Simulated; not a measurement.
The system is TiPt.

```
Pt Ti
1.0
     3.19200    0.00000    0.00000
     0.00000    3.19200    0.00000
     0.00000    0.00000    3.19200
Pt Ti
1 1
Direct
  0.00000 0.00000 0.00000
  0.50000 0.50000 0.50000
```

- Program: an electronic-structure code
- Task: relaxation of cell and atoms
- Functional: PBEsol
- Dispersion: D4
- Potentials or basis: built-in PAW
- Cutoff: 420 eV (not typed: the program's choice for these potentials)
- k mesh: 8 × 8 × 8
- Occupations: fermi-dirac, width 0.05 eV
- Spin: no spin polarisation

At the start: volume 16.26 Å³/atom.

**Question.** How do energy, volume and symmetry change on relaxing?

**Answer.** It ends after 4 steps and the volume is 15.29 Å³/atom (-6.0 %); space group Pm-3m (No. 221, to 0.05 Å).

The path:
| step | energy change (eV) | largest force (eV/Å) | volume (Å³) |
| --- | --- | --- | --- |
| 1 | 0.0000 | 0.0000 | 32.52 |
| 2 | -0.0704 | 0.0000 | 30.86 |
| 3 | -0.0722 | 0.0000 | 30.59 |
| 4 | -0.0716 | 0.0000 | 30.59 |

Final structure:
```xyz
2
Lattice="3.1273 0.0000 0.0000 0.0000 3.1273 0.0000 0.0000 0.0000 3.1273" Properties=species:S:1:pos:R:3 pbc="T T T"
Pt    0.0000    0.0000    0.0000
Ti    1.5637    1.5637    1.5637
```

Caveat: the plane-wave basis is chosen anew once the cell has moved, so the energies of steps on either side of that aren't comparable; pairwise dispersion overbinds metals, which lowers pressure and volume; the PAW data sets come from PBE, with cores solved anew for the run's functional, which leaves a small shift of forces and pressure.

Time and hardware: the PBEsol+D4 cell relaxation behind this (2 atoms in its input) took 11 s of wall time on 2 threads of Intel Xeon at 2.5 GHz (Skylake/Cascade Lake), with a peak memory of 0.36 GiB. Command: `dft run input.yaml --threads 2 --pin off --max-ram 5632MiB --backend cpu --events-out ev --progress --plain --runs-dir out`. The host was shared, so the time is rough. The program was a development build.
